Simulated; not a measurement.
# How much do the gradients of Li5NCl2 depend on the method?

Cell: a Materials Project structure (computed, not necessarily an observed phase), taken as it stands.

Space group P2/m (No. 10); a = 6.7590, b = 3.6593, c = 9.2491 Å, β = 94.89°.

```
site  Wyckoff  site symmetry       x       y       z
 Li1       2n              m  0.5309  0.5000  0.7300
 Li2       2m              m  0.9609  0.0000  0.7468
 Li4       2m              m  0.6279  0.0000  0.4359
 Li5       2m              m  0.3248  0.0000  0.1074
 Li8       2n              m  0.2138  0.5000  0.4018
   N       2m              m  0.6643  0.0000  0.6665
Cl13       2n              m  0.1658  0.5000  0.6610
Cl14       1a            2/m  0.0000  0.0000  0.0000
Cl15       1e            2/m  0.5000  0.5000  0.0000
```

One atom of each set is listed.

First run. Level of theory: DFT, PBE, plane waves and PAW, scalar-relativistic, 420 eV cutoff, Γ-centred 4×8×3 k-points, Fermi–Dirac smearing 0.02 eV.

| site | V_zz (10²¹ V/m²) | η |
| --- | --- | --- |
| Li1 | -0.39 | 0.60 |
| Li2 | -0.34 | 0.28 |
| Li4 | -0.43 | 0.48 |
| Li5 | -0.33 | 0.21 |
| Li8 | -0.41 | 0.59 |
| N | -0.16 | 0.57 |
| Cl13 | 4.22 | 0.90 |
| Cl14 | 6.20 | 0.94 |
| Cl15 | -6.40 | 0.52 |

Second run. The same atoms and settings, except that the gradients are read without the response of the frozen cores to their surroundings (frozen_core: stored), which the first run includes.

Task: What does the second run give?

Result: 

```tsv
site	V_zz	η	change of V_zz
Li1	-0.39	0.60	0.00
Li2	-0.34	0.28	0.00
Li4	-0.43	0.48	0.00
Li5	-0.33	0.21	0.00
Li8	-0.41	0.59	0.00
N	-0.17	0.56	-0.01
Cl13	4.16	0.90	-0.06
Cl14	6.08	0.94	-0.12
Cl15	-6.29	0.52	+0.11
```

The largest change of V_zz is on Cl14, from 6.20 to 6.08. In per cent, |V_zz| changes by -2 on Cl (all sites that start above 0.5).

For the first run: With these PAW files V_zz is typically within 2 to 3 % of all-electron values, but misses above 10 % occur on Li.

Of two timed runs behind this (inputs of 16 atoms), the shorter took 36 s of wall time and the longer 39 s, on one thread of Arm Neoverse V1. Launch command: `dft run input.yaml --threads 1 --pin off --max-ram 2560MiB --backend cpu --events-out ev --progress --plain --runs-dir out`. The hosts were shared with other jobs. The program was a development build.
